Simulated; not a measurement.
## MgO with Sc replacing Mg: Gradients around a point defect

Defect: Sc replacing Mg, cell charge +1, 54 atoms; a supercell of MgO (rock salt type, Fm-3m) built from a refined structure from the COD, with the ions relaxed around the defect (PBE).

```
Sc Mg O
1.0
     0.00000    6.32550    6.32550
     6.32550    0.00000    6.32550
     6.32550    6.32550    0.00000
Sc Mg O
1 26 27
Direct
  0.00000 0.00000 0.00000
  0.00000 0.00000 0.33746
  0.00000 0.00000 0.66254
  0.00000 0.33746 0.00000
  0.00000 0.33333 0.33333
  0.00000 0.33746 0.66254
  0.00000 0.66254 0.00000
  0.00000 0.66254 0.33746
  0.00000 0.66667 0.66667
  0.33746 0.00000 0.00000
  0.33333 0.00000 0.33333
  0.33746 0.00000 0.66254
  0.33333 0.33333 0.00000
  0.33333 0.33333 0.33333
  0.33464 0.33464 0.66536
  0.33746 0.66254 0.00000
  0.33464 0.66536 0.33464
  0.33464 0.66536 0.66536
  0.66254 0.00000 0.00000
  0.66254 0.00000 0.33746
  0.66667 0.00000 0.66667
  0.66254 0.33746 0.00000
  0.66536 0.33464 0.33464
  0.66536 0.33464 0.66536
  0.66667 0.66667 0.00000
  0.66536 0.66536 0.33464
  0.66667 0.66667 0.66667
  0.16626 0.16626 0.16626
  0.16626 0.16626 0.50121
  0.16603 0.16603 0.83397
  0.16626 0.50121 0.16626
  0.16730 0.50000 0.50000
  0.16730 0.50000 0.83270
  0.16603 0.83397 0.16603
  0.16730 0.83270 0.50000
  0.16603 0.83397 0.83397
  0.50121 0.16626 0.16626
  0.50000 0.16730 0.50000
  0.50000 0.16730 0.83270
  0.50000 0.50000 0.16730
  0.50000 0.50000 0.50000
  0.50000 0.50000 0.83270
  0.50000 0.83270 0.16730
  0.50000 0.83270 0.50000
  0.49879 0.83374 0.83374
  0.83397 0.16603 0.16603
  0.83270 0.16730 0.50000
  0.83397 0.16603 0.83397
  0.83270 0.50000 0.16730
  0.83270 0.50000 0.50000
  0.83374 0.49879 0.83374
  0.83397 0.83397 0.16603
  0.83374 0.83374 0.49879
  0.83374 0.83374 0.83374
```

Atoms are numbered from 1 in the order listed; like atoms form one site, named after its first atom.

The defect sits at fractional position (0.0000, 0.0000, 0.0000).

The numbers come from a DFT calculation (PBE, plane waves and PAW, scalar-relativistic, 420 eV cutoff, Γ-centred 3×3×3 k-points, Fermi–Dirac smearing 0.01 eV, cell charge +1).

V_zz is the principal component of the electric field gradient with the largest magnitude, η = (V_xx − V_yy)/V_zz and C_Q = eQV_zz/h.

Moments used: Q(45Sc) = -220.0 mb; Q(17O) = -25.58 mb; Q(25Mg) = 199.4 mb.

**Question.** List the sites by distance from the defect with their parameters.

**Answer.** The run is not spin-polarised.

```json
{"site": "Sc", "atoms alike": "1", "distance (Å)": "0.00", "V_zz (10²¹ V/m²)": "0.00", "η": "–", "C_Q (MHz)": "0"}
{"site": "O30", "atoms alike": "6", "distance (Å)": "2.10", "V_zz (10²¹ V/m²)": "-0.54", "η": "0.00", "C_Q (MHz)": "0.333"}
{"site": "Mg2", "atoms alike": "12", "distance (Å)": "3.02", "V_zz (10²¹ V/m²)": "-0.23", "η": "0.37", "C_Q (MHz)": "-1.11"}
{"site": "O28", "atoms alike": "8", "distance (Å)": "3.64", "V_zz (10²¹ V/m²)": "-0.013", "η": "0.00", "C_Q (MHz)": "0.008"}
{"site": "Mg15", "atoms alike": "6", "distance (Å)": "4.23", "V_zz (10²¹ V/m²)": "0.22", "η": "0.00", "C_Q (MHz)": "1.06"}
{"site": "O32", "atoms alike": "12", "distance (Å)": "4.72", "V_zz (10²¹ V/m²)": "-0.11", "η": "0.48", "C_Q (MHz)": "0.066"}
{"site": "Mg5", "atoms alike": "8", "distance (Å)": "5.16", "V_zz (10²¹ V/m²)": "<0.005", "η": "–", "C_Q (MHz)": "≈0"}
{"site": "O41", "atoms alike": "1", "distance (Å)": "6.33", "V_zz (10²¹ V/m²)": "0.00", "η": "–", "C_Q (MHz)": "0"}
```

In the pure host every site is cubic and has no gradient, so all of these come from the defect and its images; values under about 0.05 can also be noise of the relaxation.

The impurity has 6 O at 2.10 Å.

The defect repeats with the cell of 54 atoms, so it feels its images. O32, Mg5 and O41 lie about as near to a second image as to the first, so V_zz and η there (zeros too) aren't those beside a lone defect. The relaxation keeps the site symmetry m-3m of the start, so the impurity can't leave its site; a start off the site could end lower. A uniform background compensates the cell's charge. The cell keeps the host's lattice, and with the defect in it the PBE pressure is 7 GPa (in a charged cell this depends on the convention for the mean potential).

Time and hardware: the run behind this (54 atoms in its input) took 3.5 min of wall time on one thread of Arm Neoverse V2, with a peak memory of 1.3 GiB. The command was `dft run input.yaml --threads 1 --pin off --max-ram 3072MiB --backend cpu --events-out ev --progress --plain --runs-dir out`. The machine was shared with other jobs. The program was a development build.
